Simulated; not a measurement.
**Hf2Pd: response under several functionals**

Aim: for Hf2Pd, repeat the response with other functionals.

Method: DFT PBEsol, scalar-relativistic, plane waves, PAW.

1 further run of the same task is left out (set aside as unsound or not needed).

## Step 1: The starting structure

The structure is tetragonal, space group I4/mmm (No. 139). The conventional cell has a = 3.249 Å, b = 3.249 Å, c = 10.716 Å, α = 90.00°, β = 90.00°, γ = 90.00°. Hf (site symmetry 4mm) is surrounded by 4 Pd at 2.85 Å and 9 Hf at 3.03 to 3.38 Å. Pd (site symmetry 4/mmm) has 8 Hf at 2.85 Å and 4 Pd at 3.25 Å as nearest neighbours.

As a file:

```cif
data_structure
_symmetry_space_group_name_H-M 'P 1'
_symmetry_Int_Tables_number 1
_cell_length_a 5.8298
_cell_length_b 5.8298
_cell_length_c 5.8298
_cell_angle_alpha 147.636
_cell_angle_beta 147.636
_cell_angle_gamma 46.423
_cell_volume 56.57
loop_
_atom_site_label
_atom_site_type_symbol
_atom_site_fract_x
_atom_site_fract_y
_atom_site_fract_z
_atom_site_occupancy
Hf1 Hf 0.34217 0.34217 0.00000 1
Hf2 Hf 0.65783 0.65783 0.00000 1
Pd1 Pd 0.00000 0.00000 0.00000 1
```

This cell was relaxed beforehand with the same method: volume 18.86 Å³/atom, gap on the mesh none (metal).

## Step 2: Relaxing with r2SCAN

Contents of input.yaml:

```yaml
crystal:
  lattice:
    - [-1.6247087385, 1.6247087385, 5.3579206659]
    - [1.6247087385, -1.6247087385, 5.3579206659]
    - [1.6247087385, 1.6247087385, -5.3579206659]
  atoms:
    - { symbol: Hf, position: [0.3421693619, 0.3421693619, 0.0] }
    - { symbol: Hf, position: [0.6578306381, 0.6578306381, 0.0] }
    - { symbol: Pd, position: [0.0, 0.0, 0.0] }
basis:
  ecutwfc: 500
kpoints:
  mp_grid: { grid: [18, 18, 18] }
hamiltonian:
  xc: r2scan
scf:
  occupations: { method: fermi_dirac, width: 0.15 }
output:
  forces: true
  stress: true
  eigenvalues: true
relax:
  adjacent_minimum: "off"
  f_tol: 0.001
  max_steps: 60
  cell: { stress_tol: 0.01 }
```

Output:

```text
Warning: RAYON_NUM_THREADS=1 ignored (pool sized by the plan → 1); use --threads N
basis.fft_grid_basis auto: the FFT boxes are laid along the combinations [[1, 0, 1], [0, 1, 1], [0, 0, 1]] of the cell's own vectors, 3.249, 3.249 and 5.830 Å long. The dense box has 24×24×45 points. Along the cell's own vectors, as sized, it would have 45×45×45, 3.52 times as many. Of the 16 symmetry operations that the crystal satisfies within crystal.symmetry.tolerance (time reversal apart; of a slab, those that keep its plane) the dense box along the cell's own vectors carries 16, and the one as laid loses 12 of those. basis.fft_grid_basis: typed keeps the cell's own vectors: state it where this run's energies or levels are differenced outside the engine with another run's, or held beside a run that keeps those vectors.
band count auto-derived: 43 (N_el = 70.0; filled up to band 35; 42 by the electrons, moments and atoms)
Engine: dft, x86_64-unknown-linux-gnu
Pseudopotentials: kind: paw
Pseudopotential: Hf, paw, valence charge 26, recommended cutoff 500 eV (meta_gga), Hf.paw
Pseudopotential: Pd, paw, valence charge 18, recommended cutoff 500 eV (meta_gga), Pd.paw
Functional definition: r2SCAN
  parameter k0 = 0.174
  parameter k1 = 0.065
  parameter a1 = 4.9479
  exchange = r2scan_x(k0 = k0, k1 = k1, a1 = a1)
  correlation = r2scan_c
Crystal: 3 atoms, lattice volume = 56.573 Å³
Basis set: ecut = 500 eV, 1419 PW (Γ), FFT grids on a1+a3, a2+a3, a3, exchange–correlation on 96×96×180 points (64 copies of the dense FFT grid, shifted against one another)
Bands: 43, of which v1, the nominal top of the filled ones, is band 35 counted from 1 (34 counted from 0)
Symmetry: 16 space group operations
Space group: I4/mmm (ITA 139), of the structure as read, at distance tolerance 3.8e-5 Å
k-points: 480 of 5832
Non-local potential: Hf, projectors of the file, l = 0: 3, l = 1: 2, l = 2: 2, l = 3: 3
Non-local potential: Pd, projectors of the file, l = 0: 2, l = 1: 2, l = 2: 2, l = 3: 1
PAW form: soft (Blöchl's): semilocal exchange-correlation on the pseudo side does not see the compensation charge
PAW frozen core: Hf, regenerated for the run's functional (the file was generated under x = pbe(κ = 0.804, μ = 0.2195149727645171), c = pbe(β = 0.06672455060314922))
PAW frozen core: Pd, regenerated for the run's functional (the file was generated under x = pbe(κ = 0.804, μ = 0.2195149727645171), c = pbe(β = 0.06672455060314922))
PAW one-centre angular grid: Hf, 974 points (default); XC on 160 Gauss nodes
PAW one-centre angular grid: Pd, 590 points (default); XC on 160 Gauss nodes
Initial density: superposition of atomic densities (neutral atoms: chi_scale 0, normalization atom), corrected by the library's trained network
Initial wavefunctions: pseudopotential atomic-orbital guess
Functional: x = r2scan, c = r2scan; τ floored in thin density (d = 2e-4 eV/Å³)
SCF iter   1: F=—  HF=-38453.431024 eV  |F-HF|=—  |Δ(HF+E_count)|=         —  Δρ=1.04e-2  dr2=3.34e-2  dr2_τ=5.21e-2  ethr=1.77e-3  ⟨swp⟩=5.3  Hψ=68500  notcnv=0  defer=9
preconditioner: auto → Kerker (q_TF=auto, 2.827 Å⁻¹)  [metal: Δε(μ)=0.002 eV  Ē_g=17.012 eV  σ=0.150 eV  W_gap=0.00  n_scr=24 (ndim 8)  ℏωp=37.6 eV  f_vac=0.000  D(μ)=1.83/eV (n_scr^D=12)]
SCF iter   2: F=—  HF=-38453.471474 eV  |F-HF|=—  |Δ(HF+E_count)|=   4.05e-2  Δρ=5.25e-3  dr2=1.06e-2  dr2_τ=2.04e-3  ethr=4.77e-5  ⟨swp⟩=2.0  Hψ=44436  notcnv=0  defer=41
SCF iter   3: F=—  HF=-38453.470619 eV  |F-HF|=—  |Δ(HF+E_count)|=   8.55e-4  Δρ=3.85e-3  dr2=5.03e-3  dr2_τ=3.24e-4  ethr=1.51e-5  ⟨swp⟩=2.0  Hψ=27379  notcnv=0  defer=41
SCF iter   4: F=—  HF=-38453.471732 eV  |F-HF|=—  |Δ(HF+E_count)|=   1.11e-3  Δρ=9.52e-4  dr2=6.49e-4  dr2_τ=4.51e-5  ethr=7.19e-6  ⟨swp⟩=2.0  Hψ=36744  notcnv=0  defer=41
SCF iter   5: F=—  HF=-38453.471753 eV  |F-HF|=—  |Δ(HF+E_count)|=   2.08e-5  Δρ=4.14e-4  dr2=1.46e-4  dr2_τ=1.37e-5  ethr=9.27e-7  ⟨swp⟩=2.0  Hψ=24647  notcnv=0  defer=41
SCF iter   6: F=—  HF=-38453.471746 eV  |F-HF|=—  |Δ(HF+E_count)|=   6.59e-6  Δρ=1.39e-4  dr2=1.66e-5  dr2_τ=5.27e-7  ethr=2.09e-7  ⟨swp⟩=1.6  Hψ=21618  notcnv=0  defer=41
SCF iter   7: F=—  HF=-38453.471758 eV  |F-HF|=—  |Δ(HF+E_count)|=   1.18e-5  Δρ=2.40e-5  dr2=4.95e-7  dr2_τ=2.47e-8  ethr=2.36e-8  ⟨swp⟩=2.0  Hψ=29893  notcnv=0  defer=41
SCF iter   8: F=-38453.471758 eV  HF=-38453.471758 eV  |F-HF|=5.12e-8  |Δ(HF+E_count)|=   1.47e-7  Δρ=9.19e-6  dr2=9.32e-8  dr2_τ=3.70e-9  ethr=1.43e-10  ⟨swp⟩=6.3  Hψ=87282  notcnv=0
SCF 1 converged in 8 iterations: F = -38453.471758 eV  dr2 = 9.32e-8
relax step   1: F+E_penalty+E_count = -38453.47175784 eV  Δ(F+E_penalty+E_count) = +0.000e0 eV  max|allowed force component| = 3.944e-2 eV/Å  Δτ_max = 0.0000 Å  P = +3.512 GPa  Ω = 56.573 Å³  (8 SCF iters, dr2 threshold 1.00e-7 eV, accepted)
Crystal: 3 atoms, lattice volume = 61.125 Å³
Basis set: ecut = 500 eV, 1529 PW (Γ), FFT grids on a1+a3, a2+a3, a3, exchange–correlation on 96×96×180 points (64 copies of the dense FFT grid, shifted against one another)
Initial density: handed on by an earlier stage of this run
Initial wavefunctions: those handed on with the density
iter 1 solved again at ethr=2.42e-3 eV; its pass at ethr=3.10e-3 eV (dr2=1.70e0 eV) is discarded
SCF iter   1: F=—  HF=-38453.177267 eV  |F-HF|=—  |Δ(HF+E_count)|=         —  Δρ=3.25e-2  dr2=1.70e0  dr2_τ=3.89e-1  ethr=2.42e-3  ⟨swp⟩=1.0  Hψ=93116  notcnv=0
preconditioner: auto → Kerker (q_TF=auto, 2.791 Å⁻¹)  [metal: Δε(μ)=0.003 eV  Ē_g=16.663 eV  σ=0.150 eV  W_gap=0.01  n_scr=24 (ndim 8)  ℏωp=36.2 eV  f_vac=0.000  D(μ)=2.62/eV (n_scr^D=24)]
SCF iter   2: F=—  HF=-38453.436996 eV  |F-HF|=—  |Δ(HF+E_count)|=   2.60e-1  Δρ=1.29e-2  dr2=1.67e-1  dr2_τ=3.60e-2  ethr=2.42e-3  ⟨swp⟩=2.1  Hψ=28993  notcnv=0
SCF iter   3: F=—  HF=-38453.423673 eV  |F-HF|=—  |Δ(HF+E_count)|=   1.33e-2  Δρ=6.22e-3  dr2=9.82e-2  dr2_τ=1.38e-3  ethr=2.38e-4  ⟨swp⟩=2.1  Hψ=29906  notcnv=0  defer=2
SCF iter   4: F=—  HF=-38453.412988 eV  |F-HF|=—  |Δ(HF+E_count)|=   1.07e-2  Δρ=2.20e-3  dr2=5.01e-3  dr2_τ=5.28e-4  ethr=1.40e-4  ⟨swp⟩=2.0  Hψ=35117  notcnv=0  defer=2
SCF iter   5: F=—  HF=-38453.407577 eV  |F-HF|=—  |Δ(HF+E_count)|=   5.41e-3  Δρ=1.47e-3  dr2=1.26e-3  dr2_τ=7.99e-5  ethr=7.16e-6  ⟨swp⟩=2.0  Hψ=38694  notcnv=0  defer=5
SCF iter   6: F=—  HF=-38453.408093 eV  |F-HF|=—  |Δ(HF+E_count)|=   5.17e-4  Δρ=6.21e-4  dr2=2.20e-4  dr2_τ=8.73e-5  ethr=1.80e-6  ⟨swp⟩=2.0  Hψ=36675  notcnv=0  defer=5
SCF iter   7: F=—  HF=-38453.407553 eV  |F-HF|=—  |Δ(HF+E_count)|=   5.40e-4  Δρ=1.64e-4  dr2=3.46e-5  dr2_τ=2.16e-6  ethr=3.14e-7  ⟨swp⟩=2.0  Hψ=37278  notcnv=0  defer=26
SCF iter   8: F=—  HF=-38453.407535 eV  |F-HF|=—  |Δ(HF+E_count)|=   1.79e-5  Δρ=4.20e-5  dr2=1.62e-6  dr2_τ=8.50e-8  ethr=4.94e-8  ⟨swp⟩=2.0  Hψ=33369  notcnv=0  defer=26
SCF iter   9: F=-38453.407535 eV  HF=-38453.407535 eV  |F-HF|=6.63e-8  |Δ(HF+E_count)|=   2.35e-7  Δρ=1.32e-5  dr2=1.15e-7  dr2_τ=6.47e-9  ethr=4.29e-10  ⟨swp⟩=7.2  Hψ=104534  notcnv=0
the search or the solves at the SCF's close seem to have found levels that the self-consistency loop had missed (the run counts 1). By its estimate they hold under 1e-12 electrons; where the run keeps them, the occupations were computed again with them
SCF 2 converged in 9 iterations: F = -38453.407535 eV  dr2 = 1.15e-7
relax step   2: F+E_penalty+E_count = -38453.40753540 eV  Δ(F+E_penalty+E_count) = +6.422e-2 eV  max|allowed force component| = 2.702e-1 eV/Å  Δτ_max = 0.0173 Å  P = -6.811 GPa  Ω = 61.125 Å³  energy of the carried Pulay correction = -2.513e-3 eV  (9 SCF iters, dr2 threshold 3.00e-7 eV, rejected (line search))
Crystal: 3 atoms, lattice volume = 58.053 Å³
Basis set: ecut = 500 eV, 1467 PW (Γ), FFT grids on a1+a3, a2+a3, a3, exchange–correlation on 96×96×180 points (64 copies of the dense FFT grid, shifted against one another)
iter 1 solved again at ethr=1.17e-3 eV; its pass at ethr=3.10e-3 eV (dr2=8.20e-1 eV) is discarded
SCF iter   1: F=—  HF=-38453.364765 eV  |F-HF|=—  |Δ(HF+E_count)|=         —  Δρ=2.31e-2  dr2=8.21e-1  dr2_τ=2.05e-1  ethr=1.17e-3  ⟨swp⟩=1.1  Hψ=96217  notcnv=0
preconditioner: auto → Kerker (q_TF=auto, 2.815 Å⁻¹)  [metal: Δε(μ)=0.014 eV  Ē_g=16.766 eV  σ=0.150 eV  W_gap=0.02  n_scr=24 (ndim 8)  ℏωp=37.1 eV  f_vac=0.000  D(μ)=1.74/eV (n_scr^D=12)]
SCF iter   2: F=—  HF=-38453.498568 eV  |F-HF|=—  |Δ(HF+E_count)|=   1.34e-1  Δρ=9.42e-3  dr2=7.32e-2  dr2_τ=1.99e-2  ethr=1.17e-3  ⟨swp⟩=2.0  Hψ=28556  notcnv=0
SCF iter   3: F=—  HF=-38453.493266 eV  |F-HF|=—  |Δ(HF+E_count)|=   5.30e-3  Δρ=4.33e-3  dr2=4.28e-2  dr2_τ=5.21e-4  ethr=1.05e-4  ⟨swp⟩=1.7  Hψ=33653  notcnv=0
SCF iter   4: F=—  HF=-38453.487566 eV  |F-HF|=—  |Δ(HF+E_count)|=   5.70e-3  Δρ=1.59e-3  dr2=4.46e-3  dr2_τ=2.25e-4  ethr=6.11e-5  ⟨swp⟩=3.0  Hψ=40085  notcnv=0
SCF iter   5: F=—  HF=-38453.485877 eV  |F-HF|=—  |Δ(HF+E_count)|=   1.69e-3  Δρ=8.91e-4  dr2=6.75e-4  dr2_τ=3.13e-5  ethr=6.37e-6  ⟨swp⟩=2.0  Hψ=31649  notcnv=0  defer=2
SCF iter   6: F=—  HF=-38453.485893 eV  |F-HF|=—  |Δ(HF+E_count)|=   1.64e-5  Δρ=3.23e-4  dr2=9.52e-5  dr2_τ=5.96e-6  ethr=9.65e-7  ⟨swp⟩=2.0  Hψ=25204  notcnv=0  defer=2
SCF iter   7: F=—  HF=-38453.485879 eV  |F-HF|=—  |Δ(HF+E_count)|=   1.44e-5  Δρ=6.13e-5  dr2=3.78e-6  dr2_τ=1.85e-7  ethr=1.36e-7  ⟨swp⟩=2.0  Hψ=32018  notcnv=0  defer=2
SCF iter   8: F=—  HF=-38453.485888 eV  |F-HF|=—  |Δ(HF+E_count)|=   9.52e-6  Δρ=2.03e-5  dr2=2.65e-7  dr2_τ=1.11e-8  ethr=5.40e-9  ⟨swp⟩=2.0  Hψ=37436  notcnv=0  defer=6
SCF iter   9: F=—  HF=-38453.485888 eV  |F-HF|=—  |Δ(HF+E_count)|=   3.14e-8  Δρ=7.84e-6  dr2=4.87e-8  dr2_τ=4.84e-9  ethr=3.78e-10  ⟨swp⟩=2.0  Hψ=35935  notcnv=0  defer=6
SCF iter  10: F=—  HF=-38453.485888 eV  |F-HF|=—  |Δ(HF+E_count)|=  3.86e-10  Δρ=1.87e-6  dr2=2.34e-9  dr2_τ=1.94e-10  ethr=6.95e-11  ⟨swp⟩=2.0  Hψ=25183  notcnv=0  defer=6
SCF iter  11: F=—  HF=-38453.485888 eV  |F-HF|=—  |Δ(HF+E_count)|=  6.77e-10  Δρ=5.54e-7  dr2=2.22e-10  dr2_τ=1.17e-11  ethr=3.35e-12  ⟨swp⟩=2.0  Hψ=37148  notcnv=0  defer=6
SCF iter  12: F=—  HF=-38453.485888 eV  |F-HF|=—  |Δ(HF+E_count)|=  5.82e-11  Δρ=2.17e-7  dr2=2.84e-11  dr2_τ=3.11e-12  ethr=1.00e-12  ⟨swp⟩=2.3  Hψ=34898  notcnv=0  defer=6
SCF iter  13: F=—  HF=-38453.485888 eV  |F-HF|=—  |Δ(HF+E_count)|=  7.28e-12  Δρ=7.06e-8  dr2=3.37e-12  dr2_τ=6.87e-14  ethr=1.00e-12  ⟨swp⟩=1.0  Hψ=20599  notcnv=0  defer=6
SCF iter  14: F=-38453.485888 eV  HF=-38453.485888 eV  |F-HF|=1.46e-11  |Δ(HF+E_count)|=  7.28e-12  Δρ=2.16e-8  dr2=2.66e-13  dr2_τ=1.05e-14  ethr=1.00e-12  ⟨swp⟩=5.8  Hψ=91302  notcnv=0
the search or the solves at the SCF's close seem to have found levels that the self-consistency loop had missed (the run counts 1). By its estimate they hold under 1e-12 electrons; where the run keeps them, the occupations were computed again with them
SCF 3 converged in 14 iterations: F = -38453.485888 eV  dr2 = 2.66e-13
relax step   3: F+E_penalty+E_count = -38453.48588840 eV  Δ(F+E_penalty+E_count) = -1.413e-2 eV  max|allowed force component| = 7.272e-3 eV/Å  Δτ_max = 0.0012 Å  P = -0.293 GPa  Ω = 58.053 Å³  energy of the carried Pulay correction = -8.385e-4 eV  (14 SCF iters, accepted)
[... 10 lines left out ...]
relax step   4: F+E_penalty+E_count = -38453.48617370 eV  Δ(F+E_penalty+E_count) = -2.853e-4 eV  max|allowed force component| = 1.540e-3 eV/Å  Δτ_max = 0.0003 Å  P = -0.030 GPa  Ω = 57.955 Å³  energy of the carried Pulay correction = -7.839e-4 eV  (6 SCF iters, dr2 threshold 3.00e-7 eV, accepted)
[... 13 lines left out ...]
relax step   5: F+E_penalty+E_count = -38453.48622102 eV  Δ(F+E_penalty+E_count) = -4.733e-5 eV  max|allowed force component| = 1.118e-3 eV/Å  Δτ_max = 0.0001 Å  P = +0.008 GPa  Ω = 57.948 Å³  energy of the carried Pulay correction = -7.799e-4 eV  (7 SCF iters, dr2 threshold 1.42e-8 eV, accepted)
[... 10 lines left out ...]
relax step   6: F+E_penalty+E_count = -38453.48621952 eV  Δ(F+E_penalty+E_count) = +1.500e-6 eV  max|allowed force component| = 9.625e-5 eV/Å  Δτ_max = 0.0001 Å  P = +0.000 GPa  Ω = 57.952 Å³  energy of the carried Pulay correction = -7.823e-4 eV  (6 SCF iters, dr2 threshold 9.57e-10 eV, accepted)
Initial wavefunctions: pseudopotential atomic-orbital guess (no wavefunctions were taken with the density)
iter 1 solved again at ethr=3.12e-8 eV; its pass at ethr=3.10e-3 eV (dr2=2.18e-5 eV) is discarded
SCF iter   1: F=—  HF=-38453.487051 eV  |F-HF|=—  |Δ(HF+E_count)|=         —  Δρ=8.10e-5  dr2=4.95e-7  dr2_τ=3.39e-6  ethr=3.12e-8  ⟨swp⟩=3.6  Hψ=127607  notcnv=0
SCF iter   2: F=—  HF=-38453.487052 eV  |F-HF|=—  |Δ(HF+E_count)|=   7.02e-7  Δρ=4.30e-5  dr2=2.36e-7  dr2_τ=1.71e-7  ethr=7.07e-10  ⟨swp⟩=2.0  Hψ=37491  notcnv=0
SCF iter   3: F=—  HF=-38453.487053 eV  |F-HF|=—  |Δ(HF+E_count)|=   5.61e-7  Δρ=1.28e-5  dr2=5.22e-8  dr2_τ=1.95e-8  ethr=3.36e-10  ⟨swp⟩=2.0  Hψ=24887  notcnv=0
SCF iter   4: F=—  HF=-38453.487053 eV  |F-HF|=—  |Δ(HF+E_count)|=   2.06e-8  Δρ=2.69e-6  dr2=2.16e-9  dr2_τ=4.43e-10  ethr=7.45e-11  ⟨swp⟩=2.0  Hψ=35417  notcnv=0
SCF iter   5: F=—  HF=-38453.487053 eV  |F-HF|=—  |Δ(HF+E_count)|=   1.16e-9  Δρ=6.60e-7  dr2=3.68e-10  dr2_τ=6.25e-11  ethr=3.08e-12  ⟨swp⟩=2.0  Hψ=37532  notcnv=0
SCF iter   6: F=—  HF=-38453.487053 eV  |F-HF|=—  |Δ(HF+E_count)|=    0.00e0  Δρ=2.34e-7  dr2=4.91e-11  dr2_τ=2.14e-12  ethr=1.00e-12  ⟨swp⟩=2.7  Hψ=29613  notcnv=0
SCF iter   7: F=—  HF=-38453.487053 eV  |F-HF|=—  |Δ(HF+E_count)|=  1.46e-11  Δρ=9.58e-8  dr2=1.26e-11  dr2_τ=3.03e-13  ethr=1.00e-12  ⟨swp⟩=1.0  Hψ=20640  notcnv=0
SCF iter   8: F=-38453.487053 eV  HF=-38453.487053 eV  |F-HF|=1.46e-11  |Δ(HF+E_count)|=    0.00e0  Δρ=2.86e-8  dr2=1.03e-12  dr2_τ=5.45e-14  ethr=1.00e-12  ⟨swp⟩=4.0  Hψ=92961  notcnv=0
SCF 7 converged in 8 iterations: F = -38453.487053 eV  dr2 = 1.03e-12
relax step   7: F+E_penalty+E_count = -38453.48705267 eV  Δ(F+E_penalty+E_count) = -8.331e-4 eV  max|allowed force component| = 2.617e-4 eV/Å  Δτ_max = 0.0000 Å  P = +0.010 GPa  Ω = 57.952 Å³  stress off target by 1.49e-2 GPa  SCF on the basis re-selected at this cell (its energy is not comparable with the rows above)  (8 SCF iters)
basis re-selected at this cell: Δ(F+E_penalty+E_count) = -8.331e-4 eV, ΔP = +0.009 GPa vs the last step (what re-selecting the basis moved, of the pressure what is left beyond the Pulay correction that the steps carried, after the strain that the cell walked since its last selection, with what the two solves' SCF thresholds leave and, on support functions, any second-order correction that the steps lacked; it is no measure of the basis error at this ecutwfc). This SCF's stress stands 1.49e-2 GPa from its target on what of the cell is left free (relax.cell.stress_tol is 1.00e-2 GPa) and its largest allowed force component is 2.62e-4 eV/Å (relax.f_tol is 1.00e-3 eV/Å): not within both, so this SCF does not close the relaxation
Crystal: 3 atoms, lattice volume = 57.957 Å³
iter 1 solved again at ethr=3.45e-9 eV; its pass at ethr=3.10e-3 eV (dr2=2.41e-6 eV) is discarded
SCF iter   1: F=—  HF=-38453.487049 eV  |F-HF|=—  |Δ(HF+E_count)|=         —  Δρ=4.52e-5  dr2=2.40e-6  dr2_τ=1.64e-6  ethr=3.45e-9  ⟨swp⟩=2.0  Hψ=79873  notcnv=0
preconditioner: auto → Kerker (q_TF=auto, 2.816 Å⁻¹)  [metal: Δε(μ)=0.004 eV  Ē_g=16.758 eV  σ=0.150 eV  W_gap=0.01  n_scr=24 (ndim 8)  ℏωp=37.1 eV  f_vac=0.000  D(μ)=1.90/eV (n_scr^D=12)]
SCF iter   2: F=—  HF=-38453.487050 eV  |F-HF|=—  |Δ(HF+E_count)|=   1.77e-6  Δρ=1.89e-5  dr2=1.68e-7  dr2_τ=6.32e-8  ethr=3.43e-9  ⟨swp⟩=2.0  Hψ=35439  notcnv=0
SCF iter   3: F=—  HF=-38453.487050 eV  |F-HF|=—  |Δ(HF+E_count)|=   5.76e-9  Δρ=1.04e-5  dr2=9.38e-8  dr2_τ=2.54e-9  ethr=2.40e-10  ⟨swp⟩=2.2  Hψ=26464  notcnv=0
SCF iter   4: F=—  HF=-38453.487050 eV  |F-HF|=—  |Δ(HF+E_count)|=   4.05e-9  Δρ=3.81e-6  dr2=1.28e-8  dr2_τ=7.50e-10  ethr=1.34e-10  ⟨swp⟩=2.5  Hψ=34809  notcnv=0
SCF iter   5: F=—  HF=-38453.487050 eV  |F-HF|=—  |Δ(HF+E_count)|=   5.28e-9  Δρ=1.15e-6  dr2=1.64e-9  dr2_τ=5.95e-11  ethr=1.83e-11  ⟨swp⟩=2.0  Hψ=33576  notcnv=0
```

Run time: 14 min. Hardware: 1 thread of an x86-64 CPU, shared host.

Time ran out before the run ended; nothing from it is used below.

[end of part 1 of 3]
